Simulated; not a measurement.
Input and command of a plane-wave DFT calculation:

```yaml
crystal:
  lattice:
    - [3.1222583848, 0.0, 0.0]
    - [-1.5611291924, 2.7039550784, 0.0]
    - [0.0, 0.0, 26.4683463267]
  atoms:
    - { symbol: Ta, position: [0.6666666667, 0.3333333333, 0.3211383097] }
    - { symbol: C, position: [0.0, 0.0, 0.3685027881] }
    - { symbol: Ta, position: [0.3333333333, 0.6666666667, 0.4158672665] }
    - { symbol: Ta, position: [0.6666666667, 0.3333333333, 0.5102653666] }
    - { symbol: C, position: [0.0, 0.0, 0.5572641211] }
    - { symbol: Ta, position: [0.3333333333, 0.6666666667, 0.6030651897] }
    - { symbol: C, position: [0.3333333333, 0.6666666667, 0.6960063947] }
basis:
  ecutwfc: 420
kpoints:
  mp_grid: { grid: [9, 9, 1] }
hamiltonian:
  xc: pbe
scf:
  occupations: { method: gaussian, width: 0.1 }
output:
  forces: true
  eigenvalues: true
  write_density: true
  write_potential: true
  elf: true
  volumetric_format: npy
relax:
  adjacent_minimum: "off"
  f_tol: 0.03
  max_steps: 70
  constraints: [{ sites: [0, 1, 2] }]
efield:
  axis: 3
  dipole_correction: true
  ramp_width: 0.04
```

```bash
dft run input.yaml --threads 1 --pin off --max-ram 2560MiB --backend cpu --events-out ev --progress --plain --runs-dir out
```

Processor: Arm Neoverse V1, 1 thread, on a host shared with other jobs.

How long does it run, and how much memory does it take?

About 85 s on 1 thread of Arm Neoverse V1, with other jobs on the host, peak memory 0.43 GiB. It solves 39 bands at 12 k points (the mesh reduced by the symmetry that the task leaves, which can be less than the crystal's) with about 4325 plane waves, in 47 SCF iterations over 6 ionic steps.
